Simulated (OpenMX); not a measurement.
K2Se under changes of volume

One of the cells (38.444 Å³/atom); the others are scaled copies at fixed shape and fractional positions:

```
Se K
1.0
     0.00000    3.86342    3.86342
     3.86342    0.00000    3.86342
     3.86342    3.86342    0.00000
Se K
1 2
Direct
  0.00000 0.00000 0.00000
  0.75000 0.75000 0.75000
  0.25000 0.25000 0.25000
```

| Quantity | Value |
| --- | --- |
| Program | OpenMX 3.8.5 |
| Functional | PBE |
| Potentials or basis | OpenMX 2013 PBE set, Se7.0-s3p2d2, K10.0-s3p2d1, fixed grid of 45 × 45 × 45 points |
| k mesh | 7 × 7 × 7 |
| Occupations | fermi-dirac, width 0.05 eV |
| Spin | no spin polarisation |

```csv
volume (Å³/atom),energy over the lowest point (meV/atom),gap on the mesh (eV)
35.428,19.30,2.55
36.182,?,?
36.936,5.73,2.44
38.444,0.23,2.33
39.197,0.00,2.28
39.951,1.13,2.23
```

What does the run at 36.182 Å³/atom give?

Energy over the lowest point 11.39 meV/atom; gap on the mesh 2.49 eV.

Worked out: A Birch-Murnaghan fit of order 3 (a polynomial in V^(-2/3)) to the other rows has its minimum at 38.95 Å³/atom with B0 = V·E''(V) = 16.1 GPa and B' = 5.1. It gives 11.38 meV/atom at 36.182 Å³/atom, against the run's 11.39. A straight line through the other rows of the gap, of slope -2.67 eV per unit of ln V, gives 2.49 eV, against the run's 2.49.

Energies are extrapolated to zero smearing.

Caveats: an odd mesh through Γ misses points on the zone boundary, where band edges often lie; the basis of atomic orbitals isn't converged, which shifts pressures, moduli and gaps. Spin-orbit coupling on Se is left out.

Cost: 6 timed runs behind this (PBE single point; inputs of 3 atoms) needed 97 s to 1.8 min of wall time each (median 1.7 min), on one thread of Arm Neoverse V1. Launch command: `openmx K2Se.dat -nt 1 > K2Se.std`. The hosts were shared, so the times are rough.
